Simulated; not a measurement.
SnS under changes of volume

One of the cells (24.192 Å³/atom); the others are scaled copies at fixed shape and fractional positions:

```xyz
8
Lattice="11.2000 0.0000 0.0000 0.0000 3.9870 0.0000 0.0000 0.0000 4.3340" Properties=species:S:1:pos:R:3 pbc="T T T"
Sn    9.8627    2.9903    3.8148
Sn    6.9373    0.9968    1.6478
Sn    4.2627    2.9903    2.6862
Sn    1.3373    0.9968    0.5192
S     1.6710    2.9903    2.2567
S     3.9290    0.9968    0.0897
S     7.2710    2.9903    4.2443
S     9.5290    0.9968    2.0773
```

| Quantity | Value |
| --- | --- |
| Program | unnamed code |
| Functional | RPBE |
| Dispersion | D3(BJ) |
| Potentials or basis | built-in PAW |
| Cutoff | 420 eV (not typed: the program's choice for these potentials) |
| k mesh | 3 × 7 × 6 |
| Occupations | fermi-dirac, width 0.05 eV |
| Spin | no spin polarisation |

```tsv
volume (Å³/atom)	energy over the lowest point (meV/atom)	pressure (GPa)	gap on the mesh (eV)	largest force (eV/Å)
22.740	0.00	-6.5	0.78	0.751
23.224	21.17	-7.5	0.86	0.577
23.708	?	?	?	?
24.192	71.98	-9.2	0.98	0.259
24.675	100.91	-9.9	1.03	0.122
25.159	131.72	-10.5	1.08	0.089
25.643	163.88	-10.8	1.13	0.212
```

**Question.** What does the run at 23.708 Å³/atom give?

**Answer.** Energy over the lowest point 45.28 meV/atom; pressure -8.4 GPa; gap on the mesh 0.92 eV; largest force 0.413 eV/Å.

Worked out: A Birch-Murnaghan fit of order 3 (a polynomial in V^(-2/3)) to the other rows has no minimum within the range. It gives 45.29 meV/atom at 23.708 Å³/atom, against the run's 45.28, and -dE/dV = -8.5 GPa, against -8.4. A parabola through the other rows of the gap, of slope 3.05 eV per unit of ln V there, gives 0.92 eV, against the run's 0.92.

Energies are extrapolated to zero smearing.

Caveats: odd divisions of the mesh miss points on the zone boundary, where band edges often lie, so the gap on the mesh can be too wide; spin-orbit coupling is left out, which moves the levels of the heavy elements; the PAW data sets come from PBE, with cores solved anew for the run's functional, which leaves a small shift of forces and pressure.

A mesh can miss the band edges.

Timing: 7 timed runs behind this (RPBE+D3(BJ) single point; inputs of 8 atoms) needed 9.1 to 13 s of wall time each (median 12 s), on 2 threads of Arm Neoverse V2. Launch command: `dft run input.yaml --threads 2 --pin off --max-ram 5120MiB --backend cpu --events-out ev --progress --plain --runs-dir out`. The hosts were shared, and the program was a development build.
